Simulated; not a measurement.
HgF₂: course of a relaxation

All numbers below come from an electronic-structure code, DFT PBEsol, scalar-relativistic, plane waves, PAW. Run with 420 eV cutoff, 10×10×10 k-mesh, Gaussian smearing of 0.02 eV, no spin polarisation.

What was changed: relaxed at 40 GPa.

Spin–orbit coupling is left out, which can shift energies with elements as heavy as these.

Other phases may be more stable at this pressure.

Input:

```yaml
crystal:
  lattice:
    - [0.0, 2.5741776948, 2.5741776948]
    - [2.5741776948, 0.0, 2.5741776948]
    - [2.5741776948, 2.5741776948, 0.0]
  atoms:
    - { symbol: Hg, position: [0.0, 0.0, 0.0] }
    - { symbol: F, position: [0.75, 0.75, 0.75] }
    - { symbol: F, position: [0.25, 0.25, 0.25] }
basis:
  ecutwfc: 420
kpoints:
  mp_grid: { grid: [10, 10, 10] }
hamiltonian:
  xc: pbesol
scf:
  occupations: { method: gaussian, width: 0.02 }
output:
  forces: true
  stress: true
  eigenvalues: true
relax:
  adjacent_minimum: "off"
  f_tol: 0.008
  max_steps: 50
  cell: { stress_tol: 0.08, p_target: 40.0 }
```

F is the free energy. Steps run on the plane waves of an earlier cell, but the last one, and at times one on the way, on a freshly chosen basis, so a repeated geometry can differ a little in energy. The relaxation lowers the enthalpy F + PV at the target pressure, so F itself can rise.

Steps:

| step | F − F(1) (eV) | largest force component (eV/Å) | V (Å³/atom) | P (GPa) |
| --- | --- | --- | --- | --- |
| 1 | 0.0000 | 0.000 | 11.372 | 38.48 |
| 2 | 0.0663 | 0.000 | 11.280 | 40.78 |
| 3 | 0.0436 | 0.000 | 11.311 | 40.00 |
| 4 | 0.0444 | 0.000 | 11.311 | 39.94 |

Relaxed structure:

```yaml
crystal:
  lattice:
    - [0.00000, 2.56960, 2.56960]
    - [2.56960, 0.00000, 2.56960]
    - [2.56960, 2.56960, 0.00000]
  atoms:
    - { symbol: Hg, position: [0.00000, 0.00000, 0.00000] }
    - { symbol: F, position: [0.75000, 0.75000, 0.75000] }
    - { symbol: F, position: [0.25000, 0.25000, 0.25000] }
```

The structure is cubic, space group Fm-3m (No. 225). The conventional cell has a = 5.139 Å, b = 5.139 Å, c = 5.139 Å, α = 90.00°, β = 90.00°, γ = 90.00°. Around Hg (site symmetry m-3m) lie 8 F at 2.23 Å. F (site symmetry -43m) is surrounded by 4 Hg at 2.23 Å.

The run converged. The run took of the order of 12 core-seconds.